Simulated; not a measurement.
# Fe: the effect of functional

The system is Fe.

```
Fe
1.0
    -1.42350    1.42350    1.42350
     1.42350   -1.42350    1.42350
     1.42350    1.42350   -1.42350
Fe
1
Cartesian
  0.0000 0.0000 0.0000
```

The cell isn't the ideal one: volume scaled by 0.96.

Alike in all runs:

```yaml
Program: an electronic-structure code
Task: single point
Potentials_or_basis: all-electron LAPW, scalar-relativistic
Cutoff: 312 eV (chosen from the basis error)
Basis_error_allowed: 0.001 eV/atom
k_mesh: 13 × 13 × 13
Occupations: fermi-dirac, width 0.05 eV
Spin: collinear spin, ferromagnetic start
Starting_moments: "[3.0] μB"
```

```tsv
functional	pressure (GPa)	moment (μB)
LDA	-21.0	2.12
PBEsol	?	?
r2SCAN	4.3	2.65
```

Question: What does the run with functional PBEsol give?

Answer: Pressure -13.0 GPa; moment 2.15 μB.

Runs at the PBE level aren't shown here.

Wall time of the runs: LDA single point, 6.3 s; PBEsol single point, 9 s; r2SCAN single point, 14 s. They ran on 2 threads of Arm Neoverse V1. This isn't a like-for-like benchmark. The hosts were shared, so the times are rough. The program was a development build.
